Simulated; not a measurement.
# TiMo under changes of volume

One of the cells (15.989 Å³/atom); the others are scaled copies at fixed shape and fractional positions:

```
Mo Ti
1.0
     1.59357   -2.36042    0.00000
     1.59357    2.36042    0.00000
     0.00000    0.00000    4.25072
Mo Ti
1 1
Direct
  0.00000 0.00000 0.00000
  0.50000 0.50000 0.50000
```

The cell comes from a database or a generator and needn't be the stable form of this composition.

```yaml
Program: an electronic-structure code
Functional: PBEsol
Potentials_or_basis: all-electron LAPW, scalar-relativistic
Cutoff: 262 eV (chosen from the basis error)
Basis_error_allowed: 0.001 eV/atom
k_mesh: 10 × 10 × 6
Occupations: fermi-dirac, width 0.05 eV
Spin: no spin polarisation
```

```tsv
volume (Å³/atom)	energy over the lowest point (meV/atom)	pressure (GPa)
15.030	5.00	4.7
15.350	0.00	0.6
15.669	2.89	-3.2
15.989	12.92	-6.6
16.309	?	?
16.629	51.78	-12.5
16.948	79.45	-15.0
```

**Question.** What does the run at 16.309 Å³/atom give?

**Answer.** Energy over the lowest point 29.42 meV/atom; pressure -9.7 GPa.

Worked out: A Birch-Murnaghan fit of order 3 (a polynomial in V^(-2/3)) to the other rows has its minimum at 15.39 Å³/atom with B0 = V·E''(V) = 187 GPa and B' = 3.7 at fixed shape and positions, which overstates the stiffness. It gives 29.41 meV/atom at 16.309 Å³/atom, against the run's 29.42, and -dE/dV = -9.8 GPa, against -9.7.

Energies are extrapolated to zero smearing.

Run times: 7 timed runs behind this (PBEsol single point; inputs of 2 atoms) took 18 to 20 s of wall time each (median 19 s), on one thread of Intel Xeon Platinum 8488C (Sapphire Rapids). Launch command: `dft run input.yaml --threads 1 --pin off --max-ram 3072MiB --backend cpu --events-out ev --progress --plain --runs-dir out`. The hosts were shared with other jobs. The program was a development build.
